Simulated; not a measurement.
# CuF$_{2}$ (P2_1/c)

Computed with DFT PBE+U+D3(BJ), scalar-relativistic, plane waves, PAW.

Settings: cutoff 420 eV, Γ-centred mesh 10×6×6 on the computed 6-atom cell, Gaussian smearing of 0.02 eV; U_eff Cu 4.00 eV on the d shells (Löwdin-orthogonalised atomic orbitals); collinear spin from starting moments 0.85 0.85 0.11 0.11 0.11 0.11 μB.

The structure is relaxed at this level of theory with its symmetry kept. Whether it is the stable form of this composition wasn't checked.

```cif
data_structure
_symmetry_space_group_name_H-M 'P2_1/c'
_symmetry_Int_Tables_number 14
_cell_length_a 3.3859
_cell_length_b 4.5512
_cell_length_c 5.3526
_cell_angle_alpha 90.000
_cell_angle_beta 120.270
_cell_angle_gamma 90.000
_cell_volume 71.24
loop_
_atom_site_label
_atom_site_type_symbol
_atom_site_symmetry_multiplicity
_atom_site_Wyckoff_symbol
_atom_site_fract_x
_atom_site_fract_y
_atom_site_fract_z
_atom_site_occupancy
Cu1 Cu 2 a 0.00000 0.00000 0.00000 1
F1 F 4 e 0.25469 0.30616 0.28820 1
```

| Quantity | Value |
| --- | --- |
| Space group | P2_1/c (No. 14) |
| Volume per atom | 11.87 Å³ |
| Kohn–Sham band gap | 1.61 eV, indirect from Y2 to (0.271, 0.000, -0.125) |
| Löwdin character of the top 1 eV of the valence band | F 2p 60 %, Cu 3d 39 % |
| Löwdin character of the lowest 1 eV of the conduction band | Cu 3d 75 %, F 2p 22 % |
| Electron masses at the edge by Cartesian direction of the standard setting (m_e; degenerate bands sorted by energy; no spin-orbit coupling) | x: 4.3; y: 1.7; z: 1.9 |
| Hole masses at the edge by Cartesian direction of the standard setting (m_e; degenerate bands sorted by energy; no spin-orbit coupling) | x: 3.7; y: 1.6; z: 0.92 |
| Bulk modulus | 65 GPa |
| Its pressure derivative | 6.1 |
| Bader charges (e) | Cu (2 in the cell) 1.38, F (4 in the cell) -0.69 |
| Total moment | 2.00 μB per cell |
| Site moments (μB; atoms counted from 1 over the whole cell) | Cu (atom 1) 0.77, Cu (atom 2) 0.77, F (atom 3) 0.10, F (atom 4) 0.10, F (atom 5) 0.10, F (atom 6) 0.10 |

The state reached may not be the lowest one.

Only this magnetic start was tried.

Cost: 11 runs of about 59 core-minutes in all, on Arm Neoverse V1 (shared hosts).